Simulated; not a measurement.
# LaS (rocksalt): zero-pressure volume and bulk modulus with PBEsol

Aim: take the cell of LaS (rocksalt) to zero pressure with PBEsol, then fit an equation of state.

Computed with an electronic-structure code (DFT PBEsol, scalar-relativistic, plane waves, PAW, unless a step's input says otherwise).

1 further run of the same task is left out (it didn't finish).

**Measured values to compare with.**

Synchrotron X-ray diffraction on LaS powder at ambient pressure gives a cubic lattice constant of 5.852 Å [5]. A polycrystalline, partly amorphous film about 1 micron thick, grown on Si(100) by pulsed laser deposition at 100 °C, gives 5.863 ± 0.007 Å by X-ray diffraction, which its source calls close to the bulk value of 5.857 ± 0.002 Å [4]. The powder value is the better reference for the bulk crystal. Compiled densities are 5.61 g/cm³ (X-ray, from work of 1964) [7], 5.75 g/cm³ [6] and 5.86 g/cm³ (X-ray, from work of 1957) [8]. The powder lattice constant implies about 5.7 g/cm³, so the first is about 1% low and the last, about 3% high, is doubtful. The compiled linear thermal expansion coefficient is 11.6 × 10⁻⁶ /K at room temperature [3]. Under pressure, powder in a diamond anvil cell transforms from the NaCl type to the CsCl type at 27–28 GPa, as seen by synchrotron diffraction [5].

Raman scattering at 295 K, excited at 488 nm in a polycrystalline film on InP(100), shows a disorder-induced acoustic peak at about 86 cm⁻¹ and a shoulder at about 108 cm⁻¹ [4]. With the help of neutron-measured phonon dispersion, the peak is assigned primarily to transverse and longitudinal acoustic phonons at X and K, and the shoulder mainly to those at L [4]. Both therefore belong beside calculated zone-boundary acoustic frequencies, not zone-centre modes. Reference works give a standard formation enthalpy of −456.0 kJ/mol [1, 2], a standard entropy of 73.2 J/(mol K) [2] and a molar heat capacity of 59.0 J/(K mol) at 298.15 K [1]. The heat capacity is doubtful, as it lies well above the Dulong–Petit limit of roughly 50 J/(K mol) for two atoms per formula unit, and LaS has no 4f electrons to account for the excess. Rare-earth monosulfides can depart from 1:1 stoichiometry, and these compiled figures are not fine tests of a calculation.

Sources

[1] a printed reference work, on standard thermochemical properties of inorganic substances
[2] a printed reference work, on standard thermodynamic properties of inorganic substances
[3] a printed reference work, on thermal expansion coefficients of inorganic crystals
[4] "Rare-earth monosulfides as durable and efficient cold cathodes" (2011, arXiv:1107.2547)
[5] "Elastic constants and high-pressure structural transitions in lanthanum monochalcogenides from experiment and theory" (2007, arXiv:cond-mat/0701778)
[6] a printed reference work, on gas porosity and non-metallic inclusions in castings
[7] a printed reference work, on densities of silicides, phosphides and sulfides
[8] a printed reference work, on densities of refractory silicides, phosphides and sulfides

The values used for the comparison:

“Elastic constants and high-pressure structural transitions in lanthanum monochalcogenides from experiment and theory”, 2007, arxiv:cond-mat/0701778 reports, for a powder of LaS: lattice constant a 5.852 Å.

The runs below are set against these values where they give the same quantity.

**1. Starting point**

The structure is cubic, space group Fm-3m (No. 225). The conventional cell has a = 5.842 Å, b = 5.842 Å, c = 5.842 Å, α = 90.00°, β = 90.00°, γ = 90.00°. Around La (site symmetry m-3m) lie 6 S at 2.92 Å. Around S (site symmetry m-3m) lie 6 La at 2.92 Å.

Structure file:

```
La S
1.0
     0.00000    2.92100    2.92100
     2.92100    0.00000    2.92100
     2.92100    2.92100    0.00000
La S
1 1
Cartesian
  2.9210 2.9210 2.9210
  0.0000 0.0000 0.0000
```

At PBE, an earlier run found 1.78 GPa for this cell of 24.923 Å³/atom (8×8×8 mesh), no gap.

**2. At the given cell**

Contents of input.yaml:

```yaml
crystal:
  lattice:
    - [0.0, 2.9210009391, 2.9210009391]
    - [2.9210009391, 0.0, 2.9210009391]
    - [2.9210009391, 2.9210009391, 0.0]
  atoms:
    - { symbol: La, position: [0.5, 0.5, 0.5] }
    - { symbol: S, position: [0.0, 0.0, 0.0] }
basis:
  ecutwfc: 420
  ecutrho_ratio: 4
kpoints:
  mp_grid: { grid: [8, 8, 8] }
hamiltonian:
  xc: pbesol
scf:
  occupations: { method: gaussian, width: 0.05 }
output:
  forces: true
  stress: true
  eigenvalues: true
```

Started as:

```console
$ dft run input.yaml --threads 4 --pin off --max-ram 6144MiB --backend cpu --events-out ev --progress --plain --runs-dir out
```

What it wrote:

```text
Warning: RAYON_NUM_THREADS=4 ignored (pool sized by the plan → 4); use --threads N
Engine: dft, aarch64-unknown-linux-gnu
Pseudopotentials: kind: paw
Pseudopotential: La, paw, valence charge 11, recommended cutoff 420 eV (normal), La.paw
Pseudopotential: S, paw, valence charge 6, recommended cutoff 420 eV (normal), S.paw
Functional definition: PBEsol
  exchange = pbesol_x
  correlation = pbesol_c
Crystal: 2 atoms, lattice volume = 49.845 Å³
Basis set: ecut = 420 eV, 941 PW (Γ), exchange–correlation on 60×60×60 points (8 copies of the dense FFT grid, shifted against one another)
Bands: 13, of which v1, the nominal top of the filled ones, is band 9 counted from 1 (8 counted from 0)
Symmetry: 48 space group operations
Space group: Fm-3m (ITA 225), of the structure as read, at distance tolerance 3.7e-5 Å
k-points: 29 of 512
Non-local potential: La, projectors of the file, l = 0: 3, l = 1: 2, l = 2: 2, l = 3: 3
Non-local potential: S, projectors of the file, l = 0: 2, l = 1: 2, l = 2: 2
PAW form: soft (Blöchl's): semilocal exchange-correlation on the pseudo side does not see the compensation charge
PAW frozen core: La, regenerated for the run's functional, and the local potential with it (the file was generated under x = pbe(κ = 0.804, μ = 0.2195149727645171), c = pbe(β = 0.06672455060314922))
PAW frozen core: S, regenerated for the run's functional, and the local potential with it (the file was generated under x = pbe(κ = 0.804, μ = 0.2195149727645171), c = pbe(β = 0.06672455060314922))
PAW one-centre angular grid: La, 590 points (default); XC on 64 Gauss nodes
PAW one-centre angular grid: S, 110 points (default); XC on 64 Gauss nodes
Initial density: superposition of atomic densities (neutral atoms: chi_scale 0, normalization atom), corrected by the library's trained network
Initial wavefunctions: pseudopotential atomic-orbital guess
Functional: x = pbesol(κ = 0.804, μ = 0.12345679012345678), c = pbesol(β = 0.046)
SCF iter   1: F=—  HF=-7050.650172 eV  |F-HF|=—  |Δ(HF+E_count)|=         —  Δρ=3.99e-3  dr2=1.34e-2  ethr=1.77e-3  ⟨swp⟩=4.4  Hψ=1898  notcnv=0
preconditioner: auto → Kerker (q_TF=auto, 2.280 Å⁻¹)  [metal: Δε(μ)=0.022 eV  Ē_g=11.652 eV  σ=0.050 eV  W_gap=0.24  n_scr=14 (ndim 8)  ℏωp=20.4 eV  f_vac=0.000  D(μ)=2.19/eV (n_scr^D=14)]
SCF iter   2: F=—  HF=-7050.646314 eV  |F-HF|=—  |Δ(HF+E_count)|=   3.86e-3  Δρ=1.92e-3  dr2=3.00e-3  ethr=7.86e-5  ⟨swp⟩=2.1  Hψ=841  notcnv=0
SCF iter   3: F=—  HF=-7050.645594 eV  |F-HF|=—  |Δ(HF+E_count)|=   7.20e-4  Δρ=4.40e-4  dr2=1.09e-4  ethr=1.76e-5  ⟨swp⟩=2.0  Hψ=612  notcnv=0  defer=2
SCF iter   4: F=—  HF=-7050.645587 eV  |F-HF|=—  |Δ(HF+E_count)|=   6.85e-6  Δρ=1.21e-4  dr2=9.82e-6  ethr=6.43e-7  ⟨swp⟩=1.9  Hψ=532  notcnv=0  defer=2
SCF iter   5: F=—  HF=-7050.645585 eV  |F-HF|=—  |Δ(HF+E_count)|=   2.29e-6  Δρ=3.06e-5  dr2=5.54e-7  ethr=5.78e-8  ⟨swp⟩=2.3  Hψ=506  notcnv=0  defer=2
SCF iter   6: F=-7050.645585 eV  HF=-7050.645585 eV  |F-HF|=5.86e-9  |Δ(HF+E_count)|=   1.02e-7  Δρ=8.31e-6  dr2=1.76e-8  ethr=5.88e-10  ⟨swp⟩=6.2  Hψ=1787  notcnv=0
SCF 1 converged in 6 iterations: F = -7050.645585 eV  dr2 = 1.76e-8
SCF converged after 6 iterations
Free energy (F): -7050.645585 eV
Harris-Foulkes:  -7050.645585 eV  (|F-HF|=5.86e-9)
Internal energy: -7050.642767 eV  (E = F + TS)
E sigma→0 (E₀):  -7050.644176 eV
Entropy (-TS):   -0.002818 eV (-1.409 meV/atom)
Fermi energy:    11.671092 eV
--- Per-component energies (eV) ---
  E_band       = -21.122149
  E_kinetic    = 300.751818
  E_local      = -387.316874  (includes V_loc(G=0)·N_el)
  E_nonlocal   = 126.485732
  E_hartree    = 123.163653
  E_xc         = -235.742564
  E_vxc        = -236.347215  (∫ρ·V_xc dr)
  E_paw        = -5913.810801  (= ΣΔE_a)
  E_vpaw       = -71.022947  (= ΣTr[D̂ρ^β])
  E_aug_tail   = 0.000002  (compensation charges beyond the density's cutoff)
  E_ewald      = -1064.405191
  E_core_change = 0.231459  (= ΣΔE_core)
  E_smearing   = -0.002818  (= −TS)
  E_closure    = 0.000000  (closes the sum)
  Σ components = -7050.645585   (vs F -7050.645585, Δ=0.00e0)
--- Forces (eV/Å), atoms counted from 1 ---
  atom   1  La     0.00000000    -0.00000000     0.00000000
  atom   2  S     -0.00000000    -0.00000000    -0.00000000
  max |Σ_I F_I| component: 9.53e-30 eV/Å
--- Stress (GPa, compression-positive) ---
       -1.577304      -0.000000       0.000000
       -0.000000      -1.577304      -0.000000
       -0.000000       0.000000      -1.577304
  P = ⅓ Tr σ = -1.5773 GPa (-15.773 kbar)
--- Band table (eV; the first three rows and the last of 29) ---
  k-point 0: bands = ["-21.3152", "-4.8095", "-4.8095", "-4.8095", "-2.1958", "8.4476", "8.4476", "8.4476", "11.8475", "11.8475", "11.8475", "12.8330", "12.8330"]
  k-point 1: bands = ["-21.3035", "-5.0690", "-4.8184", "-4.8184", "-1.8980", "7.9280", "8.1341", "8.1341", "11.7823", "12.0692", "12.0692", "13.1476", "13.1476"]
  k-point 2: bands = ["-21.2752", "-5.5564", "-4.8394", "-4.8394", "-1.3107", "6.9642", "7.5507", "7.5507", "11.9196", "12.6029", "12.6029", "13.4338", "13.4338"]
  k-point 28: bands = ["-21.2101", "-5.3342", "-5.3209", "-5.3209", "-1.4928", "6.9590", "7.9561", "7.9561", "12.1233", "12.1233", "13.4348", "13.4348", "13.4966"]
```

Wall time 0.47 s (4 threads of Arm Neoverse V2, shared host); peak memory 0.33 GiB.

Read off: volume 24.923 Å³/atom, pressure -1.58 GPa, no gap.

**3. Stepping to 24.661 Å³/atom**

input.yaml, as its differences from that of step 2:

```diff
@@ -2,5 +2,5 @@
   lattice:
-    - [0.0, 2.9210009391, 2.9210009391]
-    - [2.9210009391, 0.0, 2.9210009391]
-    - [2.9210009391, 2.9210009391, 0.0]
+    - [0.0, 2.9107263809, 2.9107263809]
+    - [2.9107263809, 0.0, 2.9107263809]
+    - [2.9107263809, 2.9107263809, 0.0]
   atoms:
```

Started as:

```console
$ dft run input.yaml --threads 4 --pin off --max-ram 6144MiB --backend cpu --events-out ev --progress --plain --runs-dir out
```

What it wrote:

```text
Warning: RAYON_NUM_THREADS=4 ignored (pool sized by the plan → 4); use --threads N
[... 7 set-up lines as earlier in the session ...]
Crystal: 2 atoms, lattice volume = 49.321 Å³
Basis set: ecut = 420 eV, 941 PW (Γ), exchange–correlation on 60×60×60 points (8 copies of the dense FFT grid, shifted against one another)
Bands: 13, of which v1, the nominal top of the filled ones, is band 9 counted from 1 (8 counted from 0)
[... 2 set-up lines as earlier in the session ...]
k-points: 29 of 512
[... 10 set-up lines as earlier in the session ...]
SCF iter   1: F=—  HF=-7050.653759 eV  |F-HF|=—  |Δ(HF+E_count)|=         —  Δρ=4.01e-3  dr2=1.32e-2  ethr=1.77e-3  ⟨swp⟩=4.4  Hψ=1897  notcnv=0
preconditioner: auto → Kerker (q_TF=auto, 2.285 Å⁻¹)  [metal: Δε(μ)=0.021 eV  Ē_g=11.675 eV  σ=0.050 eV  W_gap=0.23  n_scr=14 (ndim 8)  ℏωp=20.5 eV  f_vac=0.000  D(μ)=2.17/eV (n_scr^D=14)]
SCF iter   2: F=—  HF=-7050.649989 eV  |F-HF|=—  |Δ(HF+E_count)|=   3.77e-3  Δρ=1.91e-3  dr2=2.88e-3  ethr=7.78e-5  ⟨swp⟩=2.1  Hψ=841  notcnv=0
SCF iter   3: F=—  HF=-7050.649310 eV  |F-HF|=—  |Δ(HF+E_count)|=   6.79e-4  Δρ=4.45e-4  dr2=1.13e-4  ethr=1.70e-5  ⟨swp⟩=2.0  Hψ=607  notcnv=0  defer=2
SCF iter   4: F=—  HF=-7050.649302 eV  |F-HF|=—  |Δ(HF+E_count)|=   8.26e-6  Δρ=1.19e-4  dr2=8.97e-6  ethr=6.64e-7  ⟨swp⟩=2.0  Hψ=558  notcnv=0  defer=2
SCF iter   5: F=—  HF=-7050.649300 eV  |F-HF|=—  |Δ(HF+E_count)|=   2.11e-6  Δρ=2.95e-5  dr2=5.05e-7  ethr=5.27e-8  ⟨swp⟩=2.0  Hψ=504  notcnv=0  defer=2
SCF iter   6: F=-7050.649300 eV  HF=-7050.649300 eV  |F-HF|=6.05e-9  |Δ(HF+E_count)|=   9.46e-8  Δρ=7.65e-6  dr2=1.47e-8  ethr=5.88e-10  ⟨swp⟩=6.1  Hψ=1783  notcnv=0
SCF 1 converged in 6 iterations: F = -7050.649300 eV  dr2 = 1.47e-8
SCF converged after 6 iterations
Free energy (F): -7050.649300 eV
Harris-Foulkes:  -7050.649300 eV  (|F-HF|=6.05e-9)
Internal energy: -7050.646505 eV  (E = F + TS)
E sigma→0 (E₀):  -7050.647902 eV
Entropy (-TS):   -0.002795 eV (-1.397 meV/atom)
Fermi energy:    11.803542 eV
--- Per-component energies (eV) ---
  E_band       = -18.669513
  E_kinetic    = 301.250707
  E_local      = -382.608484  (includes V_loc(G=0)·N_el)
  E_nonlocal   = 126.492909
  E_hartree    = 121.917719
  E_xc         = -235.954364
  E_vxc        = -236.624811  (∫ρ·V_xc dr)
  E_paw        = -5913.814023  (= ΣΔE_a)
  E_vpaw       = -71.015201  (= ΣTr[D̂ρ^β])
  E_aug_tail   = 0.000002  (compensation charges beyond the density's cutoff)
  E_ewald      = -1068.162430
  E_core_change = 0.231459  (= ΣΔE_core)
  E_smearing   = -0.002795  (= −TS)
  E_closure    = 0.000000  (closes the sum)
  Σ components = -7050.649300   (vs F -7050.649300, Δ=0.00e0)
--- Forces (eV/Å), atoms counted from 1 ---
  atom   1  La     0.00000000    -0.00000000    -0.00000000
  atom   2  S     -0.00000000     0.00000000     0.00000000
  max |Σ_I F_I| component: 9.66e-30 eV/Å
--- Stress (GPa, compression-positive) ---
       -0.685143       0.000000      -0.000000
       -0.000000      -0.685143       0.000000
       -0.000000       0.000000      -0.685143
  P = ⅓ Tr σ = -0.6851 GPa (-6.851 kbar)
--- Band table (eV; the first three rows and the last of 29) ---
  k-point 0: bands = ["-21.1462", "-4.6374", "-4.6374", "-4.6374", "-2.0777", "8.5814", "8.5814", "8.5814", "11.9778", "11.9778", "11.9778", "12.9760", "12.9760"]
  k-point 1: bands = ["-21.1340", "-4.9108", "-4.6465", "-4.6465", "-1.7660", "8.0579", "8.2618", "8.2618", "11.9138", "12.2030", "12.2030", "13.3024", "13.3024"]
  k-point 2: bands = ["-21.1042", "-5.4179", "-4.6682", "-4.6682", "-1.1588", "7.0851", "7.6687", "7.6687", "12.0564", "12.7474", "12.7474", "13.6056", "13.6056"]
  k-point 28: bands = ["-21.0356", "-5.1874", "-5.1688", "-5.1688", "-1.3534", "7.0738", "8.1041", "8.1041", "12.2634", "12.2634", "13.6107", "13.6107", "13.6726"]
```

Wall time 0.46 s (4 threads of Arm Neoverse V2, shared host); peak memory 0.33 GiB.

Result: volume 24.661 Å³/atom, pressure -0.69 GPa, no gap.

**4. Stepping to 24.469 Å³/atom**

input.yaml, as its differences from that of step 3:

```diff
@@ -2,5 +2,5 @@
   lattice:
-    - [0.0, 2.9107263809, 2.9107263809]
-    - [2.9107263809, 0.0, 2.9107263809]
-    - [2.9107263809, 2.9107263809, 0.0]
+    - [0.0, 2.9031780879, 2.9031780879]
+    - [2.9031780879, 0.0, 2.9031780879]
+    - [2.9031780879, 2.9031780879, 0.0]
   atoms:
```

Started as:

```console
$ dft run input.yaml --threads 4 --pin off --max-ram 6144MiB --backend cpu --events-out ev --progress --plain --runs-dir out
```

What it wrote:

```text
Warning: RAYON_NUM_THREADS=4 ignored (pool sized by the plan → 4); use --threads N
[... 7 set-up lines as earlier in the session ...]
Crystal: 2 atoms, lattice volume = 48.939 Å³
Basis set: ecut = 420 eV, 941 PW (Γ), exchange–correlation on 60×60×60 points (8 copies of the dense FFT grid, shifted against one another)
Bands: 13, of which v1, the nominal top of the filled ones, is band 9 counted from 1 (8 counted from 0)
[... 2 set-up lines as earlier in the session ...]
k-points: 29 of 512
[... 10 set-up lines as earlier in the session ...]
SCF iter   1: F=—  HF=-7050.654470 eV  |F-HF|=—  |Δ(HF+E_count)|=         —  Δρ=3.98e-3  dr2=1.29e-2  ethr=1.77e-3  ⟨swp⟩=4.4  Hψ=1894  notcnv=0
preconditioner: auto → Kerker (q_TF=auto, 2.287 Å⁻¹)  [metal: Δε(μ)=0.021 eV  Ē_g=11.692 eV  σ=0.050 eV  W_gap=0.23  n_scr=14 (ndim 8)  ℏωp=20.6 eV  f_vac=0.000  D(μ)=2.16/eV (n_scr^D=14)]
SCF iter   2: F=—  HF=-7050.650804 eV  |F-HF|=—  |Δ(HF+E_count)|=   3.67e-3  Δρ=1.92e-3  dr2=2.86e-3  ethr=7.57e-5  ⟨swp⟩=2.1  Hψ=840  notcnv=0
SCF iter   3: F=—  HF=-7050.650129 eV  |F-HF|=—  |Δ(HF+E_count)|=   6.75e-4  Δρ=4.38e-4  dr2=1.05e-4  ethr=1.68e-5  ⟨swp⟩=2.0  Hψ=605  notcnv=0  defer=3
SCF iter   4: F=—  HF=-7050.650122 eV  |F-HF|=—  |Δ(HF+E_count)|=   7.05e-6  Δρ=1.21e-4  dr2=9.48e-6  ethr=6.15e-7  ⟨swp⟩=2.0  Hψ=531  notcnv=0  defer=3
SCF iter   5: F=—  HF=-7050.650123 eV  |F-HF|=—  |Δ(HF+E_count)|=   9.38e-7  Δρ=2.98e-5  dr2=5.08e-7  ethr=5.57e-8  ⟨swp⟩=2.1  Hψ=497  notcnv=0  defer=3
SCF iter   6: F=-7050.650123 eV  HF=-7050.650123 eV  |F-HF|=5.46e-9  |Δ(HF+E_count)|=   9.29e-8  Δρ=7.62e-6  dr2=1.42e-8  ethr=5.88e-10  ⟨swp⟩=6.1  Hψ=1790  notcnv=0
SCF 1 converged in 6 iterations: F = -7050.650123 eV  dr2 = 1.42e-8
SCF converged after 6 iterations
Free energy (F): -7050.650123 eV
Harris-Foulkes:  -7050.650123 eV  (|F-HF|=5.46e-9)
Internal energy: -7050.647346 eV  (E = F + TS)
E sigma→0 (E₀):  -7050.648735 eV
Entropy (-TS):   -0.002777 eV (-1.389 meV/atom)
Fermi energy:    11.901769 eV
--- Per-component energies (eV) ---
  E_band       = -16.847847
  E_kinetic    = 301.624070
  E_local      = -379.137332  (includes V_loc(G=0)·N_el)
  E_nonlocal   = 126.499718
  E_hartree    = 121.003495
  E_xc         = -236.111903
  E_vxc        = -236.831238  (∫ρ·V_xc dr)
  E_paw        = -5913.817192  (= ΣΔE_a)
  E_vpaw       = -71.010180  (= ΣTr[D̂ρ^β])
  E_aug_tail   = 0.000002  (compensation charges beyond the density's cutoff)
  E_ewald      = -1070.939663
  E_core_change = 0.231459  (= ΣΔE_core)
  E_smearing   = -0.002777  (= −TS)
  E_closure    = 0.000000  (closes the sum)
  Σ components = -7050.650123   (vs F -7050.650123, Δ=0.00e0)
--- Forces (eV/Å), atoms counted from 1 ---
  atom   1  La     0.00000000    -0.00000000    -0.00000000
  atom   2  S     -0.00000000     0.00000000    -0.00000000
  max |Σ_I F_I| component: 9.14e-30 eV/Å
--- Stress (GPa, compression-positive) ---
        0.000370      -0.000000       0.000000
        0.000000       0.000370      -0.000000
        0.000000      -0.000000       0.000370
  P = ⅓ Tr σ = 0.0004 GPa (0.004 kbar)
--- Band table (eV; the first three rows and the last of 29) ---
  k-point 0: bands = ["-21.0210", "-4.5098", "-4.5098", "-4.5098", "-1.9896", "8.6809", "8.6809", "8.6809", "12.0745", "12.0745", "12.0745", "13.0822", "13.0822"]
  k-point 1: bands = ["-21.0083", "-4.7937", "-4.5191", "-4.5191", "-1.6674", "8.1546", "8.3567", "8.3567", "12.0114", "12.3022", "12.3022", "13.4171", "13.4171"]
  k-point 2: bands = ["-20.9774", "-5.3158", "-4.5412", "-4.5412", "-1.0451", "7.1752", "7.7564", "7.7564", "12.1578", "12.8546", "12.8546", "13.7330", "13.7330"]
  k-point 28: bands = ["-20.9061", "-5.0791", "-5.0563", "-5.0563", "-1.2493", "7.1593", "8.2147", "8.2147", "12.3674", "12.3674", "13.7413", "13.7413", "13.8032"]
```

It took 0.46 s on 4 threads of Arm Neoverse V2, shared host; peak memory 0.33 GiB.

This gives: volume 24.469 Å³/atom, pressure 0.00 GPa, no gap.

[end of part 1 of 2]
